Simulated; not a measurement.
## Pressure coefficients of RbLaS2

```
Rb La S
1.0
     2.14800    1.24015    7.64333
    -2.14800    1.24015    7.64333
     0.00000   -2.48030    7.64333
Rb La S
1 1 2
Cartesian
  0.0000 0.0000 0.0000
  0.0000 0.0000 11.4650
  0.0000 0.0000 5.3587
  0.0000 0.0000 17.5713
```

Conventional cell: a = 4.296 Å, b = 4.296 Å, c = 22.930 Å, α = 90.00°, β = 90.00°, γ = 120.00°. Rb (atom 1) has 6 S at 3.37 Å as nearest neighbours. La (atom 2) has 6 S at 2.92 Å as nearest neighbours. S (atom 3) has 3 La at 2.92 Å as nearest neighbours.

The cell comes from COD entry 4030785, which wasn't checked; take it as a given geometry.

No spin–orbit coupling, which matters for the heavy atoms here.

The calculation used DFT, LDA, all-electron LAPW, scalar-relativistic.

Settings: a Γ-centred 7×7×7 k mesh, Fermi–Dirac smearing of 0.01 eV, basis error target 0.5 meV/atom, no spin polarisation.

The cell is scaled evenly with fractional coordinates held. Semilocal gaps are too small, but their slopes usually carry over better; a slope of a few tenths of an eV per unit of ln V is near zero and can change sign within a few per cent of volume.

| V/V(cell) | P (GPa) | gap on the k mesh (eV) |
| --- | --- | --- |
| 0.9800 | -1.96 | 2.462 |
| 1.0000 | -2.85 | 2.477 |
| 1.0100 | -3.26 | 2.483 |
| 1.0400 | -4.36 | 2.499 |

Problem. From the rows at 0.9800 and 1.0100, what is the bulk modulus at the cell's volume?

Solution. B = −ΔP/Δln V = −[(-3.26) − (-1.96)]/0.03015 = 43.1 GPa. This is the modulus at -2.85 GPa, not at zero pressure.

Problem. What are the gap's volume deformation potential and pressure coefficient?

Solution. dEg/dln V = (2.483 − 2.462)/0.03015 = 0.70 eV, and dEg/dP = −(dEg/dln V)/B = -16 meV/GPa: pressure narrows the gap.

Problem. Predict the row at V/V(cell) = 0.9400. How far is a linear estimate of P off?

Solution. P = 0.16 GPa, gap 2.425 eV. The linear estimate P(cell) − B ln(V/V(cell)) = -0.18 GPa misses by 0.34 GPa, since the modulus grows under compression.

Timing: 5 timed runs behind this (inputs of 4 atoms) needed 24 to 35 s of wall time each (median 25 s), on one thread of Intel Xeon 6975P-C (Granite Rapids). Launch command: `dft run input.yaml --threads 1 --pin off --max-ram 4096MiB --backend cpu --events-out ev --progress --plain --runs-dir out`. The hosts were shared, so the times are rough. The program was a development build.
